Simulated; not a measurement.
# MoPt under changes of volume

One of the cells (15.605 Å³/atom); the others are scaled copies at fixed shape and fractional positions:

```
Pt Mo
1.0
     2.82147    0.00000    0.00000
    -1.41074    2.44347    0.00000
     0.00000    0.00000    4.52709
Pt Mo
1 1
Direct
  0.33333 0.66667 0.50000
  0.66667 0.33333 0.00000
```

The cell comes from a database or a generator and needn't be the stable form of this composition.

| Quantity | Value |
| --- | --- |
| Program | unnamed code |
| Functional | PBE0 |
| Potentials or basis | built-in PAW |
| Cutoff | 420 eV (not typed: the program's choice for these potentials) |
| k mesh | 6 × 6 × 4 |
| Occupations | fermi-dirac, width 0.05 eV |
| Spin | no spin polarisation |

| volume (Å³/atom) | energy over the lowest point (meV/atom) | pressure (GPa) |
| --- | --- | --- |
| 14.669 | ? | ? |
| 14.981 | 0.00 | 1.3 |
| 15.293 | 3.37 | -4.7 |
| 15.605 | 17.82 | -10.0 |
| 15.917 | 42.09 | -14.8 |
| 16.230 | 75.05 | -19.0 |
| 16.542 | 115.70 | -22.7 |

Problem. What does the run at 14.669 Å³/atom give?

Solution. Energy over the lowest point 9.10 meV/atom; pressure 8.1 GPa.

Worked out: A Birch-Murnaghan fit of order 3 (a polynomial in V^(-2/3)) to the other rows has its minimum at 15.05 Å³/atom with B0 = V·E''(V) = 301 GPa and B' = 4.8 at fixed shape and positions, which overstates the stiffness. It gives 9.09 meV/atom at 14.669 Å³/atom, against the run's 9.10, and -dE/dV = 8.1 GPa, against 8.1.

Energies are extrapolated to zero smearing.

Caveats: all runs use coarse meshes; the PAW data sets come from PBE, with cores solved anew for the run's functional, which leaves a small shift of forces and pressure; the thresholds are loose for stress.

Time and hardware: 7 timed runs behind this (PBE0 single point; inputs of 2 atoms) needed 23 to 29 s of wall time each (median 27 s), on 2 threads of Intel Xeon at 2.7 GHz. Launch command: `dft run input.yaml --threads 2 --pin off --max-ram 5632MiB --backend cpu --events-out ev --progress --plain --runs-dir out`. The hosts were shared with other jobs. The program was a development build.
